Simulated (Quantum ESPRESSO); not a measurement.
Something may be wrong with this Quantum ESPRESSO 7.5 calculation of MnIr.

pw.in

```
&CONTROL
  calculation = 'scf'
  prefix = 'pwscf'
  outdir = './tmp'
  pseudo_dir = './pseudo'
  tprnfor = .true.
  tstress = .true.
  disk_io = 'nowf'
/
&SYSTEM
  ibrav = 0
  nat = 2
  ntyp = 2
  ecutwfc = 45
  ecutrho = 360
  nbnd = 25
  occupations = 'smearing'
  smearing = 'fd'
  degauss = 0.00367493
  nspin = 2
  starting_magnetization(1) = 0.04
  starting_magnetization(2) = 0.2667
&ELECTRONS
  conv_thr = 4d-10
  electron_maxstep = 50
  mixing_beta = 0.3
/
ATOMIC_SPECIES
Ir   192.2170 ir_pbesol_v1.2.uspp.F.UPF
Mn    54.9380 mn_pbesol_v1.5.uspp.F.UPF
CELL_PARAMETERS angstrom
   1.3093015846    0.7382643328    4.2398614195
  -1.3398918352    0.7912482012    4.2398614195
   0.0305902507   -1.5295125341    4.2398614195
ATOMIC_POSITIONS crystal
Ir     0.0000000000    0.0000000000    0.0000000000
Mn     0.5000000000    0.5000000000    0.5000000000
K_POINTS automatic
5 5 5 0 0 0
```

Potentials or basis: GBRV 1.5 PBEsol.

The run is started by

```bash
$ OMP_NUM_THREADS=1 mpirun -n 2 pw.x -nk 2 -in pw.in > pw.out
```

pw.out:

```text
This program is part of the open-source Quantum ESPRESSO suite
     for quantum simulation of materials; please cite
         "P. Giannozzi et al., J. Phys.:Condens. Matter 21 395502 (2009);
         "P. Giannozzi et al., J. Phys.:Condens. Matter 29 465901 (2017);
         "P. Giannozzi et al., J. Chem. Phys. 152 154105 (2020);
     in publications or presentations arising from this work. More details at

 %%%%%%%%%%%%%%%%%%%%%%%%%%%%%%%%%%%%%%%%%%%%%%%%%%%%%%%%%%%%%%%%%%%%%%%%%%%%%%
     Error in routine  read_namelists (1):
      bad line in namelist &system: "&ELECTRONS" (error could be in the previous line)
 %%%%%%%%%%%%%%%%%%%%%%%%%%%%%%%%%%%%%%%%%%%%%%%%%%%%%%%%%%%%%%%%%%%%%%%%%%%%%%

     stopping ...

"abort". This may have caused other processes in the application to be
```

**Question.** How did it end, and where is the flaw?

**Answer.** The input was rejected before any iteration. The input holds a flaw that was put in on purpose: missing end of a namelist.

Cost: the PBEsol single point behind this (2 atoms in its input) lasted 0.49 s of wall time on 2 MPI ranks of Arm Neoverse V2. The host was shared with other jobs, which can slow a run.
